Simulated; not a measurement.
Run, Na$_{2}$H$_{4}$Pt

The input, for the program (plane waves, PAW):

```yaml
crystal:
  lattice:
    - [-2.65944488, 2.65944488, 3.43154179]
    - [2.65944488, -2.65944488, 3.43154179]
    - [2.65944488, 2.65944488, -3.43154179]
  atoms:
    - { symbol: H, position: [0.214, 0.214, 0.428] }
    - { symbol: H, position: [0.214, 0.786, 0.0] }
    - { symbol: H, position: [0.786, 0.786, 0.572] }
    - { symbol: H, position: [0.786, 0.214, 0.0] }
    - { symbol: Pt, position: [0.0, 0.0, 0.0] }
    - { symbol: Na, position: [0.75, 0.25, 0.5] }
    - { symbol: Na, position: [0.25, 0.75, 0.5] }
  symmetry: { tolerance: 0.0003 }
kpoints:
  mp_grid: { grid: [7, 7, 7], shift: [0, 0, 0] }
  band_path:
    path:
      - [0.0, 0.0, 0.0]
      - [0.0, 0.0, 0.5]
      - [0.25, 0.25, 0.25]
      - [0.0, 0.5, 0.0]
      - [0.0, 0.0, 0.0]
      - [0.5, 0.5, -0.5]
      - [0.40015625, 0.59984375, -0.40015625]
      - [-0.40015625, 0.40015625, 0.40015625]
      - [0.0, 0.0, 0.0]
      - [0.0, 0.0, 0.5]
      - [-0.3003125, 0.3003125, 0.5]
    npoints: 6
magnetization:
  spin_polarized: false
scf:
  occupations: { method: fermi_dirac }
  lower_state_search: "off"
  max_iter: 200
hamiltonian:
  pseudopotentials: { kind: paw }
  xc: r2scan
basis:
  ecutwfc: 500
  fft_grid_basis: typed
output:
  forces: true
  stress: true
  eigenvalues: true
  bader: true
  populations: true
  elf: true
  write_potential: true
  volumetric_format: npy
  dos:
    e_range: [-12, 8]
    de: 0.05
    projected: { site_lists: { H: [H], Na: [Na], Pt: [Pt] } }
checkpoint:
  read: saved_state
```

The run starts from an earlier solution of this cell. 

Excerpt of what it printed:

```
Pseudopotentials: kind: paw
Pseudopotential: H, paw, valence charge 1, recommended cutoff 500 eV (meta_gga), H.paw
Pseudopotential: Pt, paw, valence charge 18, recommended cutoff 500 eV (meta_gga), Pt.paw
Pseudopotential: Na, paw, valence charge 9, recommended cutoff 500 eV (meta_gga), Na.paw
Functional definition: r2SCAN
  exchange = r2scan_x(k0 = k0, k1 = k1, a1 = a1)
  correlation = r2scan_c
Crystal: 7 atoms, lattice volume = 97.080 Å³
Basis set: ecut = 500 eV, 2453 PW (Γ), exchange–correlation on 160×160×160 points (64 copies of the dense FFT grid, shifted against one another)
Bands: 27, of which v1, the nominal top of the filled ones, is band 20 counted from 1 (19 counted from 0)
Symmetry: 16 space group operations
Space group: I4/mmm (ITA 139), of the structure as read, at distance tolerance 1.4e-3 Å
k-points: 40 of 343
Initial density: read from a saved state, or passed on in memory by an earlier SCF of this step, an earlier step, the calling program or the single point that the run made first
Functional: x = r2scan, c = r2scan; τ floored in thin density (d = 2e-4 eV/Å³)
SCF iter   1: F=-15580.8488 eV  Δρ=8.19e-4  dr2=2.91e-4  dr2_τ=2.48e-4
SCF iter   2: F=-15580.8489 eV  Δρ=4.91e-4  dr2=1.85e-4  dr2_τ=7.50e-5
SCF iter   3: F=-15580.8491 eV  Δρ=3.05e-4  dr2=1.24e-5  dr2_τ=2.78e-5
SCF iter   4: F=-15580.8491 eV  Δρ=5.03e-5  dr2=4.99e-7  dr2_τ=8.84e-7
SCF iter   5: F=-15580.8491 eV  Δρ=5.66e-6  dr2=1.20e-8  dr2_τ=4.35e-9
Free energy (F): -15580.8491 eV
Harris-Foulkes:  -15580.8491 eV  (|F-HF|=3.04e-8)
Internal energy: -15580.8491 eV  (E = F + TS)
E sigma→0 (E₀):  -15580.8491 eV
Entropy (-TS):    0.0000 eV (-0.000 meV/atom)
Fermi energy:    3.6357 eV
--- Forces (eV/Å), atoms counted from 1 ---
  atom   1  H      0.4559     0.4559     0.0000
  atom   2  H     -0.4559     0.4559     0.0000
  atom   3  H     -0.4559    -0.4559     0.0000
  atom   4  H      0.4559    -0.4559     0.0000
  atom   5  Pt     0.0000     0.0000     0.0000
  atom   6  Na     0.0000     0.0000     0.0000
  atom   7  Na     0.0000     0.0000     0.0000
--- Stress (GPa, compression-positive) ---
        1.7472       0.0000       0.0000
        0.0000       1.7472       0.0000
        0.0000       0.0000      -2.0649
  P = ⅓ Tr σ = 0.4765 GPa (4.765 kbar)
```

Origin: a database entry at a rescaled volume.

Time and hardware: the run behind this (7 atoms in its input) needed 88 s on one thread (processor not recorded). The program was a development build.
